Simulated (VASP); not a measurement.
# SiO2 (P3_221) in VASP: a series of runs

One crystal, SiO2, is run at these levels: PBEsol, LDA; tasks: single point, atomic charges.

All numbers are computed with VASP 6.6.1; they aren't measurements. Logs are shortened: lines on timing, memory, paths and dates and some standing lists are left out, and cuts for length are marked.

## Step 1: Starting point

It takes space group P3_221 (No. 154, trigonal). Conventional cell: a = 4.917 Å, b = 4.917 Å, c = 5.432 Å, α = 90.00°, β = 90.00°, γ = 120.00°. Si (site symmetry 2) is surrounded by 4 O at 1.61 to 1.62 Å. O (site symmetry 1) is surrounded by 2 Si at 1.61 to 1.62 Å.

The cell comes from a database or a generator and needn't be the stable form of this composition.

## Step 2: Single point, PBEsol

Input file INCAR:

```
PREC = Accurate ; ENCUT = 520
EDIFF = 1E-7 ; ISMEAR = 0
SIGMA = 0.05 ; LREAL = F
LASPH = T ; NELM = 60
ALGO = Normal ; ISIF = 2
LWAVE = F ; LCHARG = F
GGA = PS
```

Input file KPOINTS:

```
Automatic mesh
0
Gamma
  6 6 5
```

Input file POSCAR:

```
SiO2
1.0
    4.9165578074      0.0000000000      0.0000000000
   -2.4582789037      4.2578639604      0.0000000000
    0.0000000000      0.0000000000      5.4316252501
Si O
3 6
Direct
    0.4687982300      0.0000000000      0.6666666667
    0.5312017700      0.5312017700      0.0000000000
    0.0000000000      0.4687982300      0.3333333333
    0.7314397900      0.1445383600      0.4521804000
    0.8554616400      0.5869014300      0.1188470667
    0.4130985700      0.2685602100      0.7855137333
    0.2685602100      0.4130985700      0.2144862667
    0.5869014300      0.8554616400      0.8811529333
    0.1445383600      0.7314397900      0.5478196000
```

Potentials or basis: VASP PAW PBE potentials, release 64 (Si, O).

The run is started by

```console
$ cat potpaw_PBE.64/Si/POTCAR potpaw_PBE.64/O/POTCAR > POTCAR
$ mpirun -np 1 vasp_std > vasp.out
```

OUTCAR:

```text
PREC = Accurate
   ENCUT = 520
   EDIFF = 1E-7
   ISMEAR = 0
   LREAL = F
   LASPH = T
   NELM = 60
   ISIF = 2
   GGA = PS

 ion  position               nearest neighbor table
   1  0.469  0.000  0.667-   6 1.61   9 1.61   8 1.62   4 1.62   2 3.06   2 3.06   3 3.06   3 3.06

   2  0.531  0.531  0.000-   5 1.61   8 1.61   7 1.62   6 1.62   3 3.06   3 3.06   1 3.06   1 3.06

   3  0.000  0.469  0.333-   7 1.61   4 1.61   5 1.62   9 1.62   2 3.06   2 3.06   1 3.06   1 3.06

   4  0.731  0.145  0.452-   3 1.61   1 1.62
   5  0.855  0.587  0.119-   2 1.61   3 1.62
   6  0.413  0.269  0.786-   1 1.61   2 1.62
   7  0.269  0.413  0.214-   3 1.61   2 1.62
   8  0.587  0.855  0.881-   2 1.61   1 1.62
   9  0.145  0.731  0.548-   1 1.61   3 1.62

  LATTYP: Found a hexagonal cell.
 ALAT       =     4.9165578074
 C/A-ratio  =     1.1047617994

  Lattice vectors:

 A1 = (   4.9165578074,   0.0000000000,   0.0000000000)
 A2 = (  -2.4582789037,   4.2578639604,   0.0000000000)
 A3 = (   0.0000000000,   0.0000000000,   5.4316252501)

Analysis of symmetry for initial positions (statically):
=====================================================================
 Subroutine PRICEL returns:
 Original cell was already a primitive cell.

 Routine SETGRP: Setting up the symmetry group for a
 hexagonal supercell.

 Subroutine GETGRP returns: Found  6 space group operations
 (whereof  2 operations were pure point group operations)
 out of a pool of 24 trial point group operations.

The static configuration has the point symmetry C_2 .
 The point group associated with its full space group is D_3 .

Analysis of symmetry for dynamics (positions and initial velocities):
=====================================================================
 Subroutine PRICEL returns:
 Original cell was already a primitive cell.

 Routine SETGRP: Setting up the symmetry group for a
 hexagonal supercell.

 Subroutine GETGRP returns: Found  6 space group operations
 (whereof  2 operations were pure point group operations)
 out of a pool of 24 trial point group operations.

The dynamic configuration has the point symmetry C_2 .
 The point group associated with its full space group is D_3 .

 Subroutine INISYM returns: Found  6 space group operations
[... 114 lines left out ...]
   NSW    =      0    number of steps for IOM
   IBRION =     -1    ionic relax: 0-MD 1-quasi-New 2-CG
   NFREE  =      0    steps in history (QN), initial steepest desc. (CG)
   ISIF   =      2    stress and relaxation
   ISYM   =      2    0-nonsym 1-usesym 2-fastsym
   POTIM  = 0.5000    time-step for ionic-motion
   TEBEG  =    0.0;   TEEND  =   0.0 temperature during run
   PSTRESS=    0.0 pullay stress
   NELECT =      48.0000    total number of electrons
   NUPDOWN=      -1.0000    fix difference up-down
   EMIN   =  10.00;   EMAX   =-10.00  energy-range for DOS
   EFERMI =   0.00;   METHOD = LEGACY
   ISMEAR =     0;   SIGMA  =   0.05  broadening in eV -4-tet -1-fermi 0-gaus
   EFERMI_NEDOS =   21; number of points for ismear=-14 and -15
   IALGO  =     38    algorithm
   IMIX   =      4    mixing-type and parameters
     AMIX     =   0.40;   BMIX     =  1.00
     AMIX_MAG =   1.60;   BMIX_MAG =  1.00
  volume/ion in A,a.u.               =      12.63        85.26
  Fermi-wavevector in a.u.,A,eV,Ry     =   1.228083  2.320740 20.520137  1.508187
  Thomas-Fermi vector in A             =   2.363022
   LORBIT       =      0    0 simple, 1 ext, 2 COOP (PROOUT), +10 PAW based schemes
   GGA     = PS    functional components
   LHFCALC =     F    Hartree Fock is set to
   AEXX    =    0.0000 exact exchange contribution
   IVDW    =     0    specifies the selected vdW correction
   LEPSILON=     F    determine dielectric tensor
   LRPA    =     F    only Hartree local field effects (RPA)
 non-spin polarized calculation
 Gauss-broadening in eV      SIGMA  =   0.05
  energy-cutoff  :      520.00
  volume of cell :      113.71
 maximum number of plane-waves:      3081
 NGX is ok and might be reduce to    40
   NGX = 19   NGY = 19   NGZ = 21

 number of electron      48.0000003 magnetization

 Free energy of the ion-electron system (eV)
  ---------------------------------------------------
  ext. energy  EPLUGINS =         0.00000000
  ---------------------------------------------------
  free energy    TOTEN  =       -73.98626713 eV

  energy without entropy =      -73.98626713  energy(sigma->0) =      -73.98626713

 E-fermi :   1.1765     XC(G=0):  -9.4073

 val. band max:        0.9705964930   @ k =   0.3333   0.3333   0.0000
 cond. band min:       6.7995174906   @ k =   0.0000   0.0000   0.0000
 fundamental gap:      5.8289209977
 Fermi energy:         1.1765147081

 k-point     1 :       0.0000    0.0000    0.0000
  band No.  band energies     occupation
      1     -18.3750      2.00000
      2     -16.8413      2.00000
      3     -16.8413      2.00000
      4     -16.1771      2.00000
      5     -16.1497      2.00000
      6     -16.1497      2.00000
[... 757 lines left out ...]
     28      10.5662      0.00000
     29      10.9494      0.00000

 [... further k-points ...]

------------------------ aborting loop because EDIFF is reached ----------------------------------------

  FORCE on cell =-STRESS in cart. coord.  units (eV):
  Direction    XX          YY          ZZ          XY          YZ          ZX
  --------------------------------------------------------------------------------------
  -------------------------------------------------------------------------------------
  Total        2.3818706      2.3818706      2.2123118     -0.0000000      0.0000000      0.0000000
  in kB       33.5618601     33.5618601     31.1726837     -0.0000000      0.0000000      0.0000000
  external PRESSURE =      32.7654680 kB  Pullay stress =       0.0000000 kB

 VOLUME and BASIS-vectors are now :
 -----------------------------------------------------------------------------
  energy-cutoff  :      520.00
  volume of cell :      113.71
      direct lattice vectors                 reciprocal lattice vectors
     4.916557807  0.000000000  0.000000000     0.203394334  0.117429773  0.000000000
    -2.458278904  4.257863960  0.000000000     0.000000000  0.234859547  0.000000000
     0.000000000  0.000000000  5.431625250     0.000000000  0.000000000  0.184106958

 POSITION                                       TOTAL-FORCE (eV/Angst)
 -----------------------------------------------------------------------------------
      2.30487      0.00000      3.62108         0.040990     -0.000000     -0.000000
      1.30584      2.26178      0.00000        -0.020495     -0.035498      0.000000
     -1.15244      1.99608      1.81054        -0.020495      0.035498      0.000000
      3.24085      0.61542      2.45607         0.087610     -0.147731     -0.105724
      2.76316      2.49895      0.64553         0.084134      0.149738     -0.105724
      1.37083      1.14349      4.26662        -0.171744     -0.002007     -0.105724
      0.30488      1.75892      1.16501         0.084134     -0.149738      0.105724
      0.78257      3.64244      4.78609         0.087610      0.147731      0.105724
     -1.08745      3.11437      2.97555        -0.171744      0.002007      0.105724
 -----------------------------------------------------------------------------------
    total drift:                               -0.000004     -0.000006      0.000000

  FREE ENERGIE OF THE ION-ELECTRON SYSTEM (eV)
  ---------------------------------------------------
  free  energy   TOTEN  =       -73.9862671283 eV

  energy  without entropy=      -73.9862671283  energy(sigma->0) =      -73.98626713
```

Wall time 55 s (1 thread of Intel Xeon Platinum 8488C (Sapphire Rapids), shared host); peak memory 0.25 GiB.

Results:

```yaml
Free_energy: -73.9863 eV
Pressure: 3.3 GPa
Largest_force: 0.202 eV/Å
Band_gap_on_the_k_mesh: 5.83 eV, indirect (least direct gap 6.14 eV)
```

Forces on the atoms (eV/Å):
```
Si   0.041  0.000  0.000
Si  -0.020 -0.035  0.000
Si  -0.020  0.035  0.000
O    0.088 -0.148 -0.106
O    0.084  0.150 -0.106
O   -0.172 -0.002 -0.106
O    0.084 -0.150  0.106
O    0.088  0.148  0.106
O   -0.172  0.002  0.106
```

Caveat: the PAW data sets were made with another functional, which shifts forces and pressure a little; an odd mesh through Γ misses points on the zone boundary, where band edges often lie. Expect the measured gap to be larger: semilocal functionals such as PBEsol lack the derivative discontinuity.

## Step 3: Single point, PBEsol

Input file run.py:

```python
from ase import Atoms
from ase.calculators.vasp import Vasp
from ase.dft.bandgap import bandgap

atoms = Atoms(
    ['Si', 'Si', 'Si', 'O', 'O', 'O', 'O', 'O', 'O'],
    cell=[[4.9165578074, 0.0, 0.0], [-2.4582789037, 4.2578639604, 0.0], [0.0, 0.0, 5.4316252501]],
    scaled_positions=[[0.46879823, 0.0, 0.6666666667], [0.53120177, 0.53120177, 0.0], [0.0, 0.46879823, 0.3333333333], [0.73143979, 0.14453836, 0.4521804], [0.85546164, 0.58690143, 0.1188470667], [0.41309857, 0.26856021, 0.7855137333], [0.26856021, 0.41309857, 0.2144862667], [0.58690143, 0.85546164, 0.8811529333], [0.14453836, 0.73143979, 0.5478196]],
    pbc=True,
)
calc = Vasp(
    directory='calc',
    xc='pbesol',
    pp='PBE',
    setups='materialsproject',
    prec='Accurate',
    encut=520,
    ediff=1e-06,
    ismear=0,
    sigma=0.05,
    lreal=False,
    lasph=True,
    nelm=80,
    algo='Normal',
    isif=2,
    lwave=False,
    lcharg=True,
    lelf=True,
    lvhar=True,
    kpts=[6, 6, 5],
    gamma=True,
)
atoms.calc = calc

print('energy (eV):', atoms.get_potential_energy())
print('free energy (eV):', atoms.get_potential_energy(force_consistent=True))
print('forces (eV/A):')
print(atoms.get_forces())
print('stress (eV/A^3, Voigt):', atoms.get_stress())
print('Fermi level (eV):', calc.get_fermi_level())
gap, top, bottom = bandgap(calc)
print('band gap (eV):', gap, 'from (spin, k, band)', top, 'to', bottom)
```

Potentials or basis: VASP PAW PBE potentials, release 64 (Si, O).

The run is started by

```console
$ python run.py
```

Log:

```text
energy (eV): -73.98626713
free energy (eV): -73.98626713
forces (eV/A):
[[ 0.04095194 -0.          0.        ]
 [-0.02047597 -0.03546542  0.        ]
 [-0.02047597  0.03546542  0.        ]
 [ 0.08783839 -0.14789132 -0.10591436]
 [ 0.08415844  0.15001594 -0.10591436]
 [-0.17199683 -0.00212462 -0.10591436]
 [ 0.08415844 -0.15001594  0.10591436]
 [ 0.08783839  0.14789132  0.10591436]
 [-0.17199683  0.00212462  0.10591436]]
stress (eV/A^3, Voigt): [-0.02095488 -0.02095488 -0.01946579  0.         -0.          0.        ]
Fermi level (eV): 1.17645021
band gap (eV): 5.8289 from (spin, k, band) (0, np.int64(6), np.int64(23)) to (0, np.int64(0), np.int64(24))
```

OUTCAR:

```text
ENCUT = 520.000000
   EDIFF = 1.00e-06
   GGA = PS
   PREC = Accurate
   ISIF = 2
   ISMEAR = 0
   NELM = 80
   LASPH = .TRUE.
   LREAL = .FALSE.

 ion  position               nearest neighbor table
   1  0.469  0.000  0.667-   6 1.61   9 1.61   8 1.62   4 1.62   2 3.06   2 3.06   3 3.06   3 3.06

[... 1003 lines left out ...]
  volume of cell :      113.71
      direct lattice vectors                 reciprocal lattice vectors
     4.916557807  0.000000000  0.000000000     0.203394334  0.117429773  0.000000000
    -2.458278904  4.257863960  0.000000000     0.000000000  0.234859547  0.000000000
     0.000000000  0.000000000  5.431625250     0.000000000  0.000000000  0.184106958

 POSITION                                       TOTAL-FORCE (eV/Angst)
 -----------------------------------------------------------------------------------
      2.30487      0.00000      3.62108         0.040952     -0.000000      0.000000
      1.30584      2.26178      0.00000        -0.020476     -0.035465      0.000000
     -1.15244      1.99608      1.81054        -0.020476      0.035465      0.000000
      3.24085      0.61542      2.45607         0.087838     -0.147891     -0.105914
      2.76316      2.49895      0.64553         0.084158      0.150016     -0.105914
      1.37083      1.14349      4.26662        -0.171997     -0.002125     -0.105914
      0.30488      1.75892      1.16501         0.084158     -0.150016      0.105914
      0.78257      3.64244      4.78609         0.087838      0.147891      0.105914
     -1.08745      3.11437      2.97555        -0.171997      0.002125      0.105914
 -----------------------------------------------------------------------------------
    total drift:                               -0.000004     -0.000006      0.000000

  FREE ENERGIE OF THE ION-ELECTRON SYSTEM (eV)
  ---------------------------------------------------
  free  energy   TOTEN  =       -73.9862671256 eV

  energy  without entropy=      -73.9862671256  energy(sigma->0) =      -73.98626713
```

INCAR:

```text
ENCUT = 520.000000
SIGMA = 0.050000
EDIFF = 1.00e-06
ALGO = Normal
GGA = PS
PREC = Accurate
ISIF = 2
ISMEAR = 0
NELM = 80
LASPH = .TRUE.
LCHARG = .TRUE.
LELF = .TRUE.
LVHAR = .TRUE.
LWAVE = .FALSE.
LREAL = .FALSE.
```

Run time: 58 s. Hardware: 1 thread of Intel Xeon Platinum 8488C (Sapphire Rapids), shared host; peak memory 0.26 GiB.

What came out:

| Item | Value |
| --- | --- |
| Free energy | -73.9863 eV |
| Pressure | 3.3 GPa |
| Largest force | 0.202 eV/Å |
| Band gap on the k mesh | 5.83 eV, indirect (least direct gap 6.14 eV) |

Forces on the atoms (eV/Å):
```
Si   0.041  0.000  0.000
Si  -0.020 -0.035  0.000
Si  -0.020  0.035  0.000
O    0.088 -0.148 -0.106
O    0.084  0.150 -0.106
O   -0.172 -0.002 -0.106
O    0.084 -0.150  0.106
O    0.088  0.148  0.106
O   -0.172  0.002  0.106
```

Caveat: the PAW data sets were made with another functional, which shifts forces and pressure a little; an odd mesh through Γ misses points on the zone boundary, where band edges often lie.

## Step 4: Atomic charges, LDA

Input file INCAR:

```
PREC = Accurate
ENCUT = 520
EDIFF = 1E-7
ISMEAR = 0
SIGMA = 0.02
LREAL = F
LASPH = T
NELM = 100
ALGO = Normal
ISIF = 2
LWAVE = F
LCHARG = T
LORBIT = 11
LELF = T
LVHAR = T
```

Input file KPOINTS:

```
regular mesh
0
Gamma
  5 5 4
```

POSCAR is that of step 2.

Potentials or basis: VASP PAW LDA potentials, release 64 (Si, O).

The run is started by

```console
$ cat potpaw_LDA.64/Si/POTCAR potpaw_LDA.64/O/POTCAR > POTCAR
$ mpirun -np 1 vasp_std > vasp.out
```

Wall time 43 s (1 thread of Intel Xeon Platinum 8375C at 2.90GHz (Ice Lake), shared host); peak memory 0.2 GiB.

Results (log left out):

- Free energy: -77.9038 eV
- Pressure: -1.3 GPa
- Largest force: 0.034 eV/Å
- Band gap on the k mesh: 5.72 eV, indirect (least direct gap 6.03 eV)
- Valence electrons inside the program's atomic spheres: Si 1.67; O 5.22

Forces on the atoms (eV/Å):
```
Si   0.019  0.000  0.000
Si  -0.010 -0.017  0.000
Si  -0.010  0.017  0.000
O   -0.017  0.029  0.003
O   -0.017 -0.030  0.003
O    0.034  0.001  0.003
O   -0.017  0.030 -0.003
O   -0.017 -0.029 -0.003
O    0.034 -0.001 -0.003
```

Stress tensor (GPa, compression positive):
```
-1.20  0.00  0.00
 0.00 -1.20  0.00
 0.00  0.00 -1.48
```

Levels at points of the mesh, in eV from the valence-band top:
```
           k point  band 21  band 22  band 23  band 24  band 25  band 26  band 27  band 28
(0.00, 0.00, 0.00)    -1.00    -0.67    -0.31    -0.31     5.72     8.98     8.98     9.44
(0.00, 0.00, 0.50)    -1.21    -0.20    -0.20    -0.08     7.66     7.66     8.67     9.41
```

Caveat: an odd mesh through Γ misses points on the zone boundary, where band edges often lie.

## Step 5: For comparison

An earlier run on the cell as given: functional PBE; potentials or basis VASP PAW PBE potentials, release 64 (Si, O); cutoff 520 eV; k mesh 6 × 6 × 5; occupations fermi-dirac, width 0.05 eV; no spin polarisation.

* Pressure: 5.7 GPa
* Largest force: 0.280 eV/Å
* Band gap on the k mesh: 5.95 eV, indirect (least direct gap 6.25 eV)

## Step 6: Summary

```csv
task,level,potentials or basis,k mesh,smearing,gap on the mesh (eV),pressure (GPa),largest force (eV/Å)
single point,PBEsol,"VASP PAW PBE potentials, release 64 (Si, O)",6 × 6 × 5,gaussian 0.05 eV,5.83,3.3,0.20
atomic charges,LDA,"VASP PAW LDA potentials, release 64 (Si, O)",5 × 5 × 4,gaussian 0.02 eV,5.72,-1.3,0.03
single point,PBE,"VASP PAW PBE potentials, release 64 (Si, O)",6 × 6 × 5,fermi-dirac 0.05 eV,5.95,5.7,0.28
```

Alike in all rows: no spin polarisation; cell as given; cutoff (eV) 520.

Caveats: an odd mesh through Γ misses points on the zone boundary, where band edges often lie; the PAW data sets were made with another functional, which shifts forces and pressure a little (some runs).

Absolute energies hang on the potentials; compare differences alone.
